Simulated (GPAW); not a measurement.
Wanted: an ASE script for a GPAW 26.7.0 run.

* Task: band structure
* Functional: LDA
* Potentials or basis: the program's PAW data sets (release 1.2.1) made for this functional
* Cutoff: 600 eV
* Basis: pw
* k mesh: 7 × 7 × 7
* Occupations: fermi-dirac, width 0.05 eV
* Spin: collinear spin, ferromagnetic start
* Starting moments: [0.0, 4.0] μB
* Maxiter: 150
* Band path: GXMGZRAZ,XR,MA
* Band points: 60

The system is MnAu.

```xyz
2
Lattice="3.1887 0.0000 0.0000 0.0000 3.1887 0.0000 0.0000 0.0000 3.3099" Properties=species:S:1:pos:R:3 pbc="T T T"
Au    0.0000    0.0000    0.0000
Mn    1.5944    1.5944    1.6549
```

The cell comes from a database or a generator and needn't be the stable form of this composition.

These files were run (other wordings do the same):

run.py

```python
from ase import Atoms
from ase.dft.bandgap import bandgap
from ase.io import write
from ase.units import GPa
from gpaw import GPAW, PW

atoms = Atoms(['Au', 'Mn'],
              cell=[[3.188725, 0.0, 0.0],
                    [0.0, 3.188725, 0.0],
                    [0.0, 0.0, 3.309863]],
              scaled_positions=[[0.0, 0.0, 0.0],
                                [0.5, 0.5, 0.5]],
              pbc=True)
atoms.set_initial_magnetic_moments([0.0, 4.0])

calc = GPAW(mode=PW(600),
            xc='LDA',
            kpts={'size': (7, 7, 7), 'gamma': True},
            occupations={'name': 'fermi-dirac', 'width': 0.05},
            nbands=26,
            convergence={'density': 1e-05, 'energy': 1e-05},
            maxiter=150,
            txt='gpaw.txt')
atoms.calc = calc
energy = atoms.get_potential_energy()
forces = atoms.get_forces()
stress = atoms.get_stress()
calc.write('gs.gpw')
write('result.traj', atoms)
print(f'Energy: {energy:.6f} eV')
print('Forces (eV/A):')
print(forces.round(4))
print('Stress (GPa):', (stress / GPa).round(3))
print('Moments:', calc.get_magnetic_moments().round(3))
print('Fermi level:', round(calc.get_fermi_level(), 4), 'eV')
print(f'Gap: {bandgap(calc)[0]:.4f} eV, direct: {bandgap(calc, direct=True)[0]:.4f} eV')

path = atoms.cell.bandpath('GXMGZRAZ,XR,MA', npoints=60, eps=1e-4)
bs_calc = calc.fixed_density(kpts=path, symmetry='off', nbands=38,
                             convergence={'bands': 'CBM+6.0', 'eigenstates': 1e-6}, txt='bands.txt')
bs = bs_calc.band_structure()
bs.write('bs.json')
print(f'Gap on the path: {bandgap(bs_calc)[0]:.4f} eV')
```

Potentials or basis: the program's PAW data sets (release 1.2.1) made for this functional, pw.

Run with:

```console
$ OMP_NUM_THREADS=1 python run.py
```

It gave:

```
Pressure                : -11.5 GPa
Band gap along the path : none (metal or under the smearing width)
Net moment              : 4.16 μB per cell
Site moments            : Au +0.10; Mn +3.78 μB
```

Caveat: with these Cu and Au data sets, volumes or pressures lay over 1.5 % or 2 GPa off other programs in two to four cells of ten; spin-orbit coupling is left out, which moves the levels of the heavy elements.

Run time: 63 s on 1 thread of Arm Neoverse V2, with other jobs on the host, peak memory 0.31 GiB.
